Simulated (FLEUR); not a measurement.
# TiPd (P4/mmm) in FLEUR: notebook

Runs on TiPd. Level: r2SCAN. Tasks: band structure, equation of state.

All numbers are computed with FLEUR MaX-R8.1 (later development tree); they aren't measurements. Logs are shortened: lines on timing, memory, paths and dates and some standing lists are left out, and cuts for length are marked.

### Step 1. Starting point

Symmetry: P4/mmm, No. 123, tetragonal system. The conventional cell has a = 2.815 Å, b = 2.815 Å, c = 3.866 Å, α = 90.00°, β = 90.00°, γ = 90.00°. Pd (site symmetry 4/mmm) is surrounded by 8 Ti at 2.77 Å and 4 Pd at 2.81 Å. Around Ti (site symmetry 4/mmm) lie 8 Pd at 2.77 Å and 4 Ti at 2.81 Å.

The cell comes from a database or a generator and needn't be the stable form of this composition.

### Step 2. Band structure, r2SCAN

File inp.xml:

```xml
<?xml version="1.0" encoding="UTF-8" standalone="no"?>
<fleurInput fleurInputVersion="0.39">
   <comment>
      TiPd                                                                                                
   </comment>
   <calculationSetup>
      <cutoffs Kmax="4.39" Gmax="13.6" GmaxXC="13.6" numbands="0"/>
      <scfLoop itmax="80" minDistance="0.0001" maxIterBroyd="30" imix="Anderson" alpha="0.05" precondParam="0.0" spinf="2.0" sdNocoIR="T"/>
      <coreElectrons ctail="F" frcor="F" kcrel="0" coretail_lmax="0"/>
      <xcFunctional name="LibXC" relativisticCorrections="F">
         <LibXCName exchange="mgga_x_r2scan" correlation="mgga_c_r2scan"/>
         <AuxGGA exchange="117" correlation="130"/>
      </xcFunctional>
      <magnetism jspins="1"/>
      <soc l_soc="F" theta="0.0" phi="0.0" spav="F"/>
      <expertModes spex="0" secvar="F"/>
      <geometryOptimization l_f="F" forcealpha="1.0" forcemix="BFGS" epsdisp="0.00001" epsforce="0.00001"/>
      <ldaU l_linMix="F" mixParam="0.05" spinf="1.0"/>
   </calculationSetup>
   <cell>
      <bzIntegration valenceElectrons="30.0" mode="hist" fermiSmearingEnergy="0.00183747">
         <kPointListSelection listName="default-1"/>
         <!-- k-points included here -->
         <xi:include xmlns:xi="http://www.w3.org/2001/XInclude" href="kpts.xml"> </xi:include>
[... 36 lines left out ...]
            <stateOccupation state="(3d5/2)" spinUp="0.600000" spinDown="0.600000"/>
         </electronConfig>
         <energyParameters s="4" p="4" d="3" f="4"/>
         <lo type="SCLO" l="0" n="3" eDeriv="0"/>
         <lo type="SCLO" l="1" n="3" eDeriv="0"/>
         <lo type="SCLO" l="1" n="3" eDeriv="1"/>
         <lo type="SCLO" l="2" n="3" eDeriv="2"/>
         <lo type="SCLO" l="3" n="4" eDeriv="2"/>
      </species>
   </atomSpecies>
   <atomGroups>
      <atomGroup species="Palladium (Pd)">
         <relPos label="                   1">1.000/2.000 1.000/2.000 1.000/2.000</relPos>
         <force calculate="T" relaxXYZ="TTT"/>
      </atomGroup>
      <atomGroup species="Titanium (Ti)">
         <relPos label="                   2">.0000000000 .0000000000 .0000000000</relPos>
         <force calculate="T" relaxXYZ="TTT"/>
      </atomGroup>
   </atomGroups>
   <output dos="F" band="F" slice="F">
      <checks vchk="F" cdinf="F"/>
      <bandDOS minEnergy="-.5*Htr" maxEnergy="0.5*Htr" sigma="0.015" storeEVData="T"/>
      <vacuumDOS vacdos="F" integ="F" star="F" nstars="0" locx1="0.0" locy1="0.0" locx2="0.0" locy2="0.0" nstm="0" tworkf="0.0"/>
      <unfoldingBand unfoldBand="F" supercellX="1" supercellY="1" supercellZ="1"/>
      <plotting iplot="0" polar="F">
         <plot TwoD="T" vec1="  1.0  0.0  0.0" vec2="  0.0  1.0  0.0" vec3="  0.0  0.0  1.0" zero="  0.0  0.0  0.0" file="plot"/>
      </plotting>
      <chargeDensitySlicing numkpt="0" minEigenval="0.0" maxEigenval="0.0" nnne="0" pallst="F"/>
      <specialOutput eonly="F"/>
      <moessbauerParams electricFieldGradient="T" isomerShift="T" coreHyperfine="T" valenceHyperfine="T"/>
      <magneticCircularDichroism mcd="F" energyLo="-10.0" energyUp="0.0"/>
   </output>
  <!-- We include the file relax.xml here to enable relaxations (see documentation) -->
  <xi:include xmlns:xi="http://www.w3.org/2001/XInclude" href="relax.xml"> <xi:fallback/> </xi:include>
</fleurInput>
```

File crystal.txt:

```
TiPd
&input cartesian=F /
2.8147090400  0.0000000000  0.0000000000
0.0000000000  2.8147090400  0.0000000000
0.0000000000  0.0000000000  3.8657642400
1.8897261246
1.0 1.0 1.0

2
46 0.5000000000  0.5000000000  0.5000000000
22 0.0000000000  0.0000000000  0.0000000000

&kpt div1=9 div2=9 div3=7 gamma=T /
```

File inp.xml (bands):

```
<?xml version="1.0" encoding="UTF-8" standalone="no"?>
<fleurInput fleurInputVersion="0.39">
   <comment>
      TiPd                                                                                                
   </comment>
   <calculationSetup>
      <cutoffs Kmax="4.39" Gmax="13.6" GmaxXC="13.6" numbands="0"/>
      <scfLoop itmax="80" minDistance="0.0001" maxIterBroyd="30" imix="Anderson" alpha="0.05" precondParam="0.0" spinf="2.0" sdNocoIR="T"/>
      <coreElectrons ctail="F" frcor="F" kcrel="0" coretail_lmax="0"/>
      <xcFunctional name="LibXC" relativisticCorrections="F">
         <LibXCName exchange="mgga_x_r2scan" correlation="mgga_c_r2scan"/>
         <AuxGGA exchange="117" correlation="130"/>
      </xcFunctional>
      <magnetism jspins="1"/>
      <soc l_soc="F" theta="0.0" phi="0.0" spav="F"/>
      <expertModes spex="0" secvar="F"/>
      <geometryOptimization l_f="F" forcealpha="1.0" forcemix="BFGS" epsdisp="0.00001" epsforce="0.00001"/>
      <ldaU l_linMix="F" mixParam="0.05" spinf="1.0"/>
   </calculationSetup>
   <cell>
      <bzIntegration valenceElectrons="30.0" mode="hist" fermiSmearingEnergy="0.00183747">
         <kPointListSelection listName="path-1"/>
         <!-- k-points included here -->
         <xi:include xmlns:xi="http://www.w3.org/2001/XInclude" href="kpts.xml"> </xi:include>
      </bzIntegration>
[... 36 lines left out ...]
         </electronConfig>
         <energyParameters s="4" p="4" d="3" f="4"/>
         <lo type="SCLO" l="0" n="3" eDeriv="0"/>
         <lo type="SCLO" l="1" n="3" eDeriv="0"/>
         <lo type="SCLO" l="1" n="3" eDeriv="1"/>
         <lo type="SCLO" l="2" n="3" eDeriv="2"/>
         <lo type="SCLO" l="3" n="4" eDeriv="2"/>
      </species>
   </atomSpecies>
   <atomGroups>
      <atomGroup species="Palladium (Pd)">
         <relPos label="                   1">1.000/2.000 1.000/2.000 1.000/2.000</relPos>
         <force calculate="T" relaxXYZ="TTT"/>
      </atomGroup>
      <atomGroup species="Titanium (Ti)">
         <relPos label="                   2">.0000000000 .0000000000 .0000000000</relPos>
         <force calculate="T" relaxXYZ="TTT"/>
      </atomGroup>
   </atomGroups>
   <output dos="F" band="T" slice="F">
      <checks vchk="F" cdinf="F"/>
      <bandDOS minEnergy="-.5*Htr" maxEnergy="0.5*Htr" sigma="0.015" storeEVData="T"/>
      <vacuumDOS vacdos="F" integ="F" star="F" nstars="0" locx1="0.0" locy1="0.0" locx2="0.0" locy2="0.0" nstm="0" tworkf="0.0"/>
      <unfoldingBand unfoldBand="F" supercellX="1" supercellY="1" supercellZ="1"/>
      <plotting iplot="0" polar="F">
         <plot TwoD="T" vec1="  1.0  0.0  0.0" vec2="  0.0  1.0  0.0" vec3="  0.0  0.0  1.0" zero="  0.0  0.0  0.0" file="plot"/>
      </plotting>
      <chargeDensitySlicing numkpt="0" minEigenval="0.0" maxEigenval="0.0" nnne="0" pallst="F"/>
      <specialOutput eonly="F"/>
      <moessbauerParams electricFieldGradient="T" isomerShift="T" coreHyperfine="T" valenceHyperfine="T"/>
      <magneticCircularDichroism mcd="F" energyLo="-10.0" energyUp="0.0"/>
   </output>
  <!-- We include the file relax.xml here to enable relaxations (see documentation) -->
  <xi:include xmlns:xi="http://www.w3.org/2001/XInclude" href="relax.xml"> <xi:fallback/> </xi:include>
</fleurInput>
```

Potentials or basis: all-electron, FLAPW.

Command:

```console
> inpgen -f crystal.txt -profile fastHighL
> # inp.xml edited to the form shown
> fleur_MPI
> fleur_MPI   # second run, on inp.xml (bands)
```

Output:

```text
Welcome to FLEUR        (www.flapw.de)
      MaX-Release 8.1          (www.max-centre.eu)
 func_ids         498         497         498         497
 MetaGGA potential functional detected - V_tau will be computed
 Auxiliary Potential for radial basis: exchange=         117  correlation=         130
The functional 'Re-regularized SCAN exchange by Furness et al' is an exchange functional, it belongs to the 'MGGA' family and is defined in the reference(s):
[1] J. W. Furness, A. D. Kaplan, J. Ning, J. P. Perdew, and J. Sun.,  J. Phys. Chem. Lett. 11, 8208-8215 (2020)
[2] J. W. Furness, A. D. Kaplan, J. Ning, J. P. Perdew, and J. Sun.,  J. Phys. Chem. Lett. 11, 9248-9248 (2020)
The functional 'Re-regularized SCAN correlation by Furness et al' is a correlation functional, it belongs to the 'MGGA' family and is defined in the reference(s):
[1] J. W. Furness, A. D. Kaplan, J. Ning, J. P. Perdew, and J. Sun.,  J. Phys. Chem. Lett. 11, 8208-8215 (2020)
[2] J. W. Furness, A. D. Kaplan, J. Ning, J. P. Perdew, and J. Sun.,  J. Phys. Chem. Lett. 11, 9248-9248 (2020)
 Using same functional for VXC and EXC

 ========== k-point set info ==========
 Selected k-point list: default-1
 k-point list type: mesh
 9 x 9 x 7
 Number of k points: 60

 ------------Calculation Setup---------------------------
 Number of MPI-tasks      :            1
 Number of PE/node        :            1
 Number of OMP-threads    :            1
 Most efficient MPI parallelization for:
           1           2           3           4           5           6          10          12          15          20          30          60
 Additional eigenvalue parallelization possible
 Number of basis functions:          381
 Approximate size of matrices (H+S) per k-point:         0.002 GB
 --------------------------------------------------------
The functional 'Hammer, Hansen, and Norskov' is an exchange functional, it belongs to the 'GGA' family and is defined in the reference(s):
[... 6 lines left out ...]
 Reset of history
 Reset of history
 Iteration:     1   Distance:      31.90095806 me/bohr^3
The functional 'Hammer, Hansen, and Norskov' is an exchange functional, it belongs to the 'GGA' family and is defined in the reference(s):
[1] B. Hammer, L. B. Hansen, and J. K. Nørskov.,  Phys. Rev. B 59, 7413 (1999)
The functional 'Perdew, Burke & Ernzerhof' is a correlation functional, it belongs to the 'GGA' family and is defined in the reference(s):
[1] J. P. Perdew, K. Burke, and M. Ernzerhof.,  Phys. Rev. Lett. 77, 3865 (1996)
[2] J. P. Perdew, K. Burke, and M. Ernzerhof.,  Phys. Rev. Lett. 78, 1396 (1997)
 Using same functional for VXC and EXC
 Iteration:     2   Distance:      26.57597531 me/bohr^3
The functional 'Hammer, Hansen, and Norskov' is an exchange functional, it belongs to the 'GGA' family and is defined in the reference(s):
[1] B. Hammer, L. B. Hansen, and J. K. Nørskov.,  Phys. Rev. B 59, 7413 (1999)
The functional 'Perdew, Burke & Ernzerhof' is a correlation functional, it belongs to the 'GGA' family and is defined in the reference(s):
[1] J. P. Perdew, K. Burke, and M. Ernzerhof.,  Phys. Rev. Lett. 77, 3865 (1996)
[2] J. P. Perdew, K. Burke, and M. Ernzerhof.,  Phys. Rev. Lett. 78, 1396 (1997)
 Using same functional for VXC and EXC
 Iteration:     3   Distance:      24.87449272 me/bohr^3
The functional 'Hammer, Hansen, and Norskov' is an exchange functional, it belongs to the 'GGA' family and is defined in the reference(s):
[1] B. Hammer, L. B. Hansen, and J. K. Nørskov.,  Phys. Rev. B 59, 7413 (1999)
The functional 'Perdew, Burke & Ernzerhof' is a correlation functional, it belongs to the 'GGA' family and is defined in the reference(s):
[1] J. P. Perdew, K. Burke, and M. Ernzerhof.,  Phys. Rev. Lett. 77, 3865 (1996)
[2] J. P. Perdew, K. Burke, and M. Ernzerhof.,  Phys. Rev. Lett. 78, 1396 (1997)
 Using same functional for VXC and EXC
 Iteration:     4   Distance:      13.93228526 me/bohr^3
The functional 'Hammer, Hansen, and Norskov' is an exchange functional, it belongs to the 'GGA' family and is defined in the reference(s):
[1] B. Hammer, L. B. Hansen, and J. K. Nørskov.,  Phys. Rev. B 59, 7413 (1999)
The functional 'Perdew, Burke & Ernzerhof' is a correlation functional, it belongs to the 'GGA' family and is defined in the reference(s):
[1] J. P. Perdew, K. Burke, and M. Ernzerhof.,  Phys. Rev. Lett. 77, 3865 (1996)
[2] J. P. Perdew, K. Burke, and M. Ernzerhof.,  Phys. Rev. Lett. 78, 1396 (1997)
 Using same functional for VXC and EXC
 Iteration:     5   Distance:       6.43882537 me/bohr^3
The functional 'Hammer, Hansen, and Norskov' is an exchange functional, it belongs to the 'GGA' family and is defined in the reference(s):
[1] B. Hammer, L. B. Hansen, and J. K. Nørskov.,  Phys. Rev. B 59, 7413 (1999)
The functional 'Perdew, Burke & Ernzerhof' is a correlation functional, it belongs to the 'GGA' family and is defined in the reference(s):
[1] J. P. Perdew, K. Burke, and M. Ernzerhof.,  Phys. Rev. Lett. 77, 3865 (1996)
[2] J. P. Perdew, K. Burke, and M. Ernzerhof.,  Phys. Rev. Lett. 78, 1396 (1997)
 Using same functional for VXC and EXC
 Iteration:     6   Distance:       3.96193255 me/bohr^3
The functional 'Hammer, Hansen, and Norskov' is an exchange functional, it belongs to the 'GGA' family and is defined in the reference(s):
[1] B. Hammer, L. B. Hansen, and J. K. Nørskov.,  Phys. Rev. B 59, 7413 (1999)
The functional 'Perdew, Burke & Ernzerhof' is a correlation functional, it belongs to the 'GGA' family and is defined in the reference(s):
[1] J. P. Perdew, K. Burke, and M. Ernzerhof.,  Phys. Rev. Lett. 77, 3865 (1996)
[2] J. P. Perdew, K. Burke, and M. Ernzerhof.,  Phys. Rev. Lett. 78, 1396 (1997)
 Using same functional for VXC and EXC
[... 33 lines left out ...]
[2] J. P. Perdew, K. Burke, and M. Ernzerhof.,  Phys. Rev. Lett. 78, 1396 (1997)
 Using same functional for VXC and EXC
 Iteration:    12   Distance:       0.02655142 me/bohr^3
The functional 'Hammer, Hansen, and Norskov' is an exchange functional, it belongs to the 'GGA' family and is defined in the reference(s):
[1] B. Hammer, L. B. Hansen, and J. K. Nørskov.,  Phys. Rev. B 59, 7413 (1999)
The functional 'Perdew, Burke & Ernzerhof' is a correlation functional, it belongs to the 'GGA' family and is defined in the reference(s):
[1] J. P. Perdew, K. Burke, and M. Ernzerhof.,  Phys. Rev. Lett. 77, 3865 (1996)
[2] J. P. Perdew, K. Burke, and M. Ernzerhof.,  Phys. Rev. Lett. 78, 1396 (1997)
 Using same functional for VXC and EXC
 Iteration:    13   Distance:       0.00457464 me/bohr^3
The functional 'Hammer, Hansen, and Norskov' is an exchange functional, it belongs to the 'GGA' family and is defined in the reference(s):
[1] B. Hammer, L. B. Hansen, and J. K. Nørskov.,  Phys. Rev. B 59, 7413 (1999)
The functional 'Perdew, Burke & Ernzerhof' is a correlation functional, it belongs to the 'GGA' family and is defined in the reference(s):
[1] J. P. Perdew, K. Burke, and M. Ernzerhof.,  Phys. Rev. Lett. 77, 3865 (1996)
[2] J. P. Perdew, K. Burke, and M. Ernzerhof.,  Phys. Rev. Lett. 78, 1396 (1997)
 Using same functional for VXC and EXC
 Iteration:    14   Distance:       0.00194752 me/bohr^3
The functional 'Hammer, Hansen, and Norskov' is an exchange functional, it belongs to the 'GGA' family and is defined in the reference(s):
[1] B. Hammer, L. B. Hansen, and J. K. Nørskov.,  Phys. Rev. B 59, 7413 (1999)
The functional 'Perdew, Burke & Ernzerhof' is a correlation functional, it belongs to the 'GGA' family and is defined in the reference(s):
[1] J. P. Perdew, K. Burke, and M. Ernzerhof.,  Phys. Rev. Lett. 77, 3865 (1996)
[2] J. P. Perdew, K. Burke, and M. Ernzerhof.,  Phys. Rev. Lett. 78, 1396 (1997)
 Using same functional for VXC and EXC
 Iteration:    15   Distance:       0.00106537 me/bohr^3
The functional 'Hammer, Hansen, and Norskov' is an exchange functional, it belongs to the 'GGA' family and is defined in the reference(s):
[1] B. Hammer, L. B. Hansen, and J. K. Nørskov.,  Phys. Rev. B 59, 7413 (1999)
The functional 'Perdew, Burke & Ernzerhof' is a correlation functional, it belongs to the 'GGA' family and is defined in the reference(s):
[1] J. P. Perdew, K. Burke, and M. Ernzerhof.,  Phys. Rev. Lett. 77, 3865 (1996)
[2] J. P. Perdew, K. Burke, and M. Ernzerhof.,  Phys. Rev. Lett. 78, 1396 (1997)
 Using same functional for VXC and EXC
 Iteration:    16   Distance:       0.00008423 me/bohr^3

 ********************************************************************
 Run finished successfully
 Stop message:
   all done
 ********************************************************************
```

Wall time 2.5 min (1 thread of AMD EPYC, shared host); peak memory 0.09 GiB.

What came out:

```
Free energy                                           : -160579.4148 eV
Band gap along the path                               : none (metal or under the smearing width)
Valence electrons inside the program's atomic spheres : Pd 16.89; Ti 9.96 (radii Pd 2.46, Ti 2.23 bohr)
```

Levels at the corners of the path, in eV from the Fermi level:
```csv
point,band 12,band 13,band 14,band 15,band 16,band 17,band 18,band 19
Γ,-3.08,-3.08,-2.02,-0.50,0.71,2.81,2.81,3.20
X,-3.09,-2.79,-2.57,-0.86,-0.45,1.21,1.53,2.27
M,-5.04,-0.96,0.48,2.35,2.35,2.57,2.57,2.71
Γ,-3.08,-3.08,-2.02,-0.50,0.71,2.81,2.81,3.20
Z,-2.82,-2.82,-2.81,-1.96,-1.15,1.22,1.79,1.79
R,-3.35,-3.03,-0.01,0.07,0.23,0.34,2.35,2.80
A,-2.56,-2.30,-1.11,-1.11,-0.96,2.23,3.91,8.76
Z,-2.82,-2.82,-2.81,-1.96,-1.15,1.22,1.79,1.79
X,-3.09,-2.79,-2.57,-0.86,-0.45,1.21,1.53,2.27
R,-3.35,-3.03,-0.01,0.07,0.23,0.34,2.35,2.80
M,-5.04,-0.96,0.48,2.35,2.35,2.57,2.57,2.71
A,-2.56,-2.30,-1.11,-1.11,-0.96,2.23,3.91,8.76
```

Core levels (eV from the Fermi level):
```tsv
atom	levels
1 Pd	1s1/2 -24154.2, 2s1/2 -3525.8, 2p1/2 -3269.8, 2p3/2 -3110.4, 3s1/2 -635.7, 3p1/2 -534.7, 3p3/2 -506.9, 3d3/2 -328.5, 3d5/2 -322.9
2 Ti	1s1/2 -4863.8, 2s1/2 -532.0, 2p1/2 -443.0, 2p3/2 -437.2
```

Caveat: the meta-GGA is that of a development version, with a GGA for the radial functions and cores and without core tails.

(Continued in part 2 of 2.)
